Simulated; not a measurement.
**Two states of SrCu₂O₃**

```yaml
crystal:
  lattice:
    - [1.97052, 5.79578, 0.00000]
    - [1.97052, -5.79578, 0.00000]
    - [0.00000, 0.00000, -3.50125]
  atoms:
    - { symbol: O, position: [0.50000, 0.50000, 0.00000] }
    - { symbol: Cu, position: [0.33420, 0.66580, 0.00000] }
    - { symbol: Cu, position: [0.66580, 0.33420, 0.00000] }
    - { symbol: O, position: [0.16990, 0.83010, 0.00000] }
    - { symbol: O, position: [0.83010, 0.16990, 0.00000] }
    - { symbol: Sr, position: [0.00000, 0.00000, 0.50000] }
```

Method: r2SCAN, with U_eff = 2.8 eV on Cu d (all-electron-ortho-atomic projectors); PAW, plane waves to 500 eV, 5×5×5 Γ-centred mesh, methfessel-paxton occupations (width 0.0153 eV), atoms fixed.

State A: Cu2 up, Cu3 up (collinear spin). State B: Cu2 up, Cu3 down (collinear spin).

Compare the two self-consistent states.

State B is lower by 1.0 meV an atom at zero smearing. So small a gap isn't resolved on this mesh where a state is a metal.

```tsv
state	free energy (meV/atom)	largest moment in a small sphere (μB)	net moment (μB/cell)	gap on mesh (eV)	pressure (GPa)	largest force (eV/Å)
A	1.0	0.43	1.20	metal	-0.8	0.07
B	0.0	0.66	0.00	0.41	-0.1	0.10
```

Origin: a database entry at a rescaled volume. Caveats: the k mesh is coarse if the cell is a metal.

Of two timed runs behind this (inputs of 6 atoms), the shorter took 93 s of wall time and the longer 2.9 min, on one thread (processor not recorded). The program was a development build.
